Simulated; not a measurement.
Runs of the program on P2W. It takes space group C2/m (No. 12, monoclinic). The conventional cell has a = 8.500 Å, b = 3.168 Å, c = 7.466 Å, α = 90.00°, β = 119.37°, γ = 90.00°. Around W (site symmetry m) lie 8 P at 2.46 to 2.64 Å. P (site symmetry m) has 5 W at 2.49 to 2.64 Å and 3 P at 2.76 to 2.78 Å as nearest neighbours. Around P (site symmetry m) lie 1 P at 2.19 Å and 3 W at 2.46 to 2.48 Å.

```csv
level,U,hubbard projectors,double counting,gap on the mesh (eV),pressure (GPa),relaxed volume (Å³/atom),largest force (eV/Å)
PBEsol+U,W d U = 1 eV,ortho-atomic (the default),fll (the default),none,0.0,14.41,-
PBEsol+U,W d U = 6 eV,ortho-atomic (the default),fll (the default),none,0.0,14.40,0.01
PBEsol+U,W d U = 4 eV,ortho-atomic (the default),fll (the default),none,0.0,14.39,-
PBEsol+U,W d U = 3 eV,ortho-atomic (the default),fll (the default),none,0.0,14.40,-
PBEsol,-,-,-,none,0.0,(a),0.01
```

Alike in all rows: task relaxation of cell and atoms; potentials or basis built-in PAW; no spin polarisation; cell relaxed; k mesh 9 × 9 × 4; cutoff (eV) 420; smearing fermi-dirac 0.05 eV.

Q: Fill in the values left out.

A: (a) 14.42.

Caveats: the plane-wave basis is chosen anew once the cell has moved, so the energies of steps on either side of that aren't comparable; the PAW data sets come from PBE, with cores solved anew for the run's functional, which leaves a small shift of forces and pressure; U without spin polarisation on a metal has little footing (some runs); the U is typed as a test and isn't derived for this compound (some runs).

A k mesh can miss the band edges, and the runs leave out spin-orbit coupling on W.

A gap of «none» marks a metal or a gap under the smearing width.

Wall-clock times with 6 atoms in the input: PBEsol cell relaxation, 31 s; PBEsol+U cell relaxation (4 runs), 46 to 53 s each. They ran on 2 threads of Intel Xeon Platinum 8488C (Sapphire Rapids). Launch command: `dft run input.yaml --threads 2 --pin off --max-ram 5632MiB --backend cpu --events-out ev --progress --plain --runs-dir out`. The times give a sense of scale, and aren't a controlled comparison. The hosts were shared, and the program was a development build.
